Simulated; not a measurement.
# HgTe: a single-point run

The task is a single point on HgTe that gives the gradients at the nuclei.

Computed with an electronic-structure code (DFT, PBE, plane-wave PAW, default files, scalar-relativistic, frozen cores, unless a step's input says otherwise).

1 further run of the same task is left out (it didn't finish).

**Experimental background.**

All values refer to zinc-blende HgTe, a semimetal with inverted band order.

Terahertz cyclotron resonance, measured in transmission at 40 K on epitaxial films between $\mathrm{Cd_{0.6}Hg_{0.4}Te}$ layers, gives masses of surface states, not of bulk band edges. For the bottom surface they are $0.043\,m_0$ in a partially relaxed 200 nm (013) film, $0.038\,m_0$ in a fully strained 80 nm (013) film and $0.030\,m_0$ in a fully strained 80 nm (001) film [1]. The top surface of the 200 nm film gives $0.031\,m_0$ [1]. Because the mass of a linearly dispersing state grows with the Fermi energy, differing carrier densities may explain part of this spread.

Magnetotransport and capacitance at 0.2 K on a 200 nm (013) film, strained to about 60% of full matching with CdTe, lead to an indirect bulk gap of about 3 meV, a rough estimate scaled from the gap of fully strained films [5]. This gap is a product of strain; unstrained cubic HgTe has none, since the $\Gamma_8$ states are degenerate at the zone centre.

Angle-resolved photoemission on a strained (001) film on CdTe places the conduction-band bottom about 50 meV below the Fermi level at room temperature, whereas at 40 K the band is not seen below that level [4]. The energy is therefore a band position relative to a temperature-dependent Fermi level, not a gap. The Hg $5d_{5/2}$ level has a total width of about 1 eV, which the source, supported by theory, takes as evidence of marked $p$–$d$ hybridization [4].

For the band edges at $\Gamma$, experimental values quoted from earlier work are $E(\Gamma_6)-E(\Gamma_8)=-0.29$ and $-0.30$ eV, and a spin-orbit splitting $E(\Gamma_8)-E(\Gamma_7)=0.91$ eV [2], [3]. This splitting is smaller than the value of roughly 1.1 eV that is common in band models. Warming raises $\Gamma_6$ relative to $\Gamma_8$, so the inversion weakens with temperature and a static calculation is best compared with low-temperature data.

Raman spectroscopy, also quoted from earlier work, puts the zone-centre transverse optical mode at $116\ \mathrm{cm^{-1}}$ [2], [3]. The quoted experimental elastic constants are $C_{11}=59.7$, $C_{12}=41.5$ and $C_{44}=22.6$ GPa [2], [3]; the first two lie above the commonly tabulated room-temperature values of roughly 54 and 37 GPa.

Thermopower measurements at 290 K on an n-type sintered polycrystal with $3.5\times10^{17}$ carriers per $\mathrm{cm^3}$ give $-136\ \mathrm{\mu V/K}$, against $-91\ \mathrm{\mu V/K}$ quoted for a p-type sample [2], [3]. Before annealing, the sintered disk had a density of $7.98\pm0.17\ \mathrm{g/cm^3}$, slightly below the fully dense value [2], [3]; it is not a precise test of the cell volume.

Sources

[1] "Cyclotron resonance induced photogalvanic effect in surface states of 200 nm thick strained HgTe films" (2019, arXiv:1902.02972)
[2] "Semi-metals as potential thermoelectric materials: case of HgTe" (2018, arXiv:1801.04324)
[3] "Semi-metals as potential thermoelectric materials" (2018, doi:10.1038/s41598-018-28043-3)
[4] "Topological band inversion in HgTe(001): surface and bulk signatures from photoemission" (2022, arXiv:2212.05425)
[5] "Topological surface states in thick partially relaxed HgTe film" (2018, arXiv:1811.03385)

This is context; the session makes no direct comparison.

## (1) The starting structure

The structure is cubic, space group F-43m (No. 216). The conventional cell has a = 6.447 Å, b = 6.447 Å, c = 6.447 Å, α = 90.00°, β = 90.00°, γ = 90.00°. Around Hg (site symmetry -43m) lie 4 Te at 2.79 Å. Te (site symmetry -43m) has 4 Hg at 2.79 Å as nearest neighbours.

As a file:

```cif
data_structure
_symmetry_space_group_name_H-M 'P 1'
_symmetry_Int_Tables_number 1
_cell_length_a 4.5587
_cell_length_b 4.5587
_cell_length_c 4.5587
_cell_angle_alpha 60.000
_cell_angle_beta 60.000
_cell_angle_gamma 60.000
_cell_volume 66.99
loop_
_atom_site_label
_atom_site_type_symbol
_atom_site_fract_x
_atom_site_fract_y
_atom_site_fract_z
_atom_site_occupancy
Hg1 Hg 0.00000 0.00000 0.00000 1
Te1 Te 0.25000 0.25000 0.25000 1
```

## (2) Input and run

Input file input.yaml:

```yaml
crystal:
  lattice:
    - [0.0, 3.2235, 3.2235]
    - [3.2235, 0.0, 3.2235]
    - [3.2235, 3.2235, 0.0]
  atoms:
    - { symbol: Hg, position: [0.0, 0.0, 0.0] }
    - { symbol: Te, position: [0.25, 0.25, 0.25] }
kpoints:
  mp_grid: { grid: [13, 13, 13] }
scf:
  occupations: { method: fermi_dirac, width: 0.05 }
  convergence: { dr2_threshold: 1.0e-16 }
  max_iter: 100
hamiltonian:
  xc: pbe
  pseudopotentials: { kind: paw, frozen_core: stored }
output:
  forces: true
  stress: true
  populations: true
  efg: { quadrupole_moments_barn: { Hg: 0.387 } }
```

Run with:

```console
$ dft run input.yaml --threads 1 --pin off --max-ram 3072MiB --backend cpu --events-out ev --progress --plain --runs-dir out
```

**Question.** How will this run end, and is anything wrong with its input?

The program finished normally, with warnings (gradients without spin orbit). Convergence says nothing about whether the input makes sense.

In the input, scf.convergence.dr2_threshold is 1.0e-16. What could go wrong: threshold needlessly tight. Once met, so tight a threshold does no harm; it costs cycles.

To check: delete scf.convergence.dr2_threshold (the default then holds).

Run times: of two timed runs behind this (inputs of 2 atoms), the shorter needed 22 s of wall time and the longer 32 s, on one thread of Intel Xeon at 2.5 GHz (Skylake/Cascade Lake). The hosts were shared, and the program was a development build.
